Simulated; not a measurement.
Runs of the program on TiAu. The structure is orthorhombic, space group Pmma (No. 51). Conventional cell: a = 4.615 Å, b = 2.955 Å, c = 4.948 Å, α = 90.00°, β = 90.00°, γ = 90.00°. Au (site symmetry mm2) has 8 Ti at 2.83 to 2.90 Å and 4 Au at 2.89 to 2.96 Å as nearest neighbours. Around Ti (site symmetry mm2) lie 8 Au at 2.83 to 2.90 Å and 4 Ti at 2.91 to 2.96 Å. The cell is a database's computed one.

| task | level | spin | cell | k mesh | cutoff (eV) | smearing | points for each segment of the path | gap on the mesh (eV) | pressure (GPa) | largest force (eV/Å) |
| --- | --- | --- | --- | --- | --- | --- | --- | --- | --- | --- |
| band structure | r2SCAN | SOC, no magnetisation | as given | 5 × 7 × 5 | 500 | fermi-dirac 0.05 eV | 14 | none | (a) | (b) |
| band structure | r2SCAN | off | as given | 6 × 9 × 6 | 500 | fermi-dirac 0.05 eV | 14 | none | -2.5 | 0.36 |
| single point | PBE | off | as given | 6 × 9 × 6 | 420 | gaussian 0.014 eV | - | none | 0.6 | 0.29 |
| single point | PBE | off | as given | 6 × 9 × 6 | 420 | gaussian 0.013 eV | - | none | 0.6 | 0.29 |
| band structure | BLYP | off | as given | 6 × 9 × 6 | 420 | fermi-dirac 0.05 eV | 14 | none | 7.7 | 0.34 |
| single point | PBE | off | as given | 6 × 9 × 6 | 420 | gaussian 0.015 eV | - | none | 0.6 | 0.29 |
| single point | PBE | off | as given | 6 × 9 × 6 | 420 | gaussian 0.012 eV | - | none | 0.6 | 0.29 |
| relaxation of cell and atoms | revPBE | off | relaxed | 6 × 9 × 6 | 420 | fermi-dirac 0.05 eV | - | none | 0.0 | - |

Alike in all rows: potentials or basis built-in PAW.

Task: Fill in the values left out.

Result: (a) -3.3; (b) 0.40.

Caveats: the PAW data sets come from PBE, with cores solved anew for the run's functional, which leaves a small shift of forces and pressure (some runs); spin-orbit coupling is left out, which moves the levels of the heavy elements (some runs); the plane-wave basis is chosen anew once the cell has moved, so the energies of steps on either side of that aren't comparable (some runs).

A k mesh can miss the band edges, and rows without SOC leave out spin-orbit coupling on Au.

A gap of «none» marks a metal or a gap under the smearing width.

Wall times with 4 atoms in the input: PBE single point (4 runs), 1.4 to 2 s each; BLYP band structure, 3.7 s; r2SCAN band structure, 6.8 s; revPBE cell relaxation, 9.4 s; r2SCAN band structure with spin-orbit coupling, 61 s. They ran on 2 threads of AMD EPYC 9R45 (Zen 5). Launch command: `dft run input.yaml --threads 2 --pin off --max-ram 5632MiB --backend cpu --events-out ev --progress --plain --runs-dir out`. Each time covers all that its run computed. The hosts were shared with other jobs. The program was a development build.
